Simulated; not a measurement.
**NaMgF3 under changes of volume**

One of the cells (12.334 Å³/atom); the others are scaled copies at fixed shape and fractional positions:

```
Mg Na F
1.0
     3.95084    0.00000    0.00000
     0.00000    3.95084    0.00000
     0.00000    0.00000    3.95084
Mg Na F
1 1 3
Direct
  0.50000 0.50000 0.50000
  0.00000 0.00000 0.00000
  0.00000 0.50000 0.50000
  0.50000 0.00000 0.50000
  0.50000 0.50000 0.00000
```

The cell comes from a database or a generator and needn't be the stable form of this composition.

- Program: an electronic-structure code
- Functional: PBE
- Potentials or basis: built-in PAW
- Cutoff: 420 eV (not typed: the program's choice for these potentials)
- k mesh: 7 × 7 × 7
- Occupations: fermi-dirac, width 0.05 eV
- Spin: no spin polarisation

```csv
volume (Å³/atom),energy over the lowest point (meV/atom),pressure (GPa),gap on the mesh (eV)
11.594,11.93,5.2,6.27
11.840,5.32,3.4,6.17
12.087,1.43,1.7,6.07
12.334,0.00,0.2,5.97
12.581,0.69,-1.1,5.88
12.827,3.35,-2.3,5.79
13.074,?,?,?
```

Problem. What does the run at 13.074 Å³/atom give?

Solution. Energy over the lowest point 7.71 meV/atom; pressure -3.4 GPa; gap on the mesh 5.70 eV.

Worked out: A Birch-Murnaghan fit of order 3 (a polynomial in V^(-2/3)) to the other rows has its minimum at 12.37 Å³/atom with B0 = V·E''(V) = 69 GPa and B' = 4.9. It gives 7.71 meV/atom at 13.074 Å³/atom, against the run's 7.71, and -dE/dV = -3.3 GPa, against -3.4. A straight line through the other rows of the gap, of slope -4.76 eV per unit of ln V, extrapolates to 5.70 eV, against the run's 5.70.

Energies are extrapolated to zero smearing.

Caveats: odd divisions of the mesh miss points on the zone boundary, where band edges often lie, so the gap on the mesh can be too wide.

A mesh can miss the band edges.

Timing: 7 timed runs behind this (PBE single point; inputs of 5 atoms) needed 0.98 to 1.4 s of wall time each (median 1 s), on 2 threads of Arm Neoverse V1. Launch command: `dft run input.yaml --threads 2 --pin off --max-ram 5120MiB --backend cpu --events-out ev --progress --plain --runs-dir out`. The hosts were shared, so the times are rough. The program was a development build.
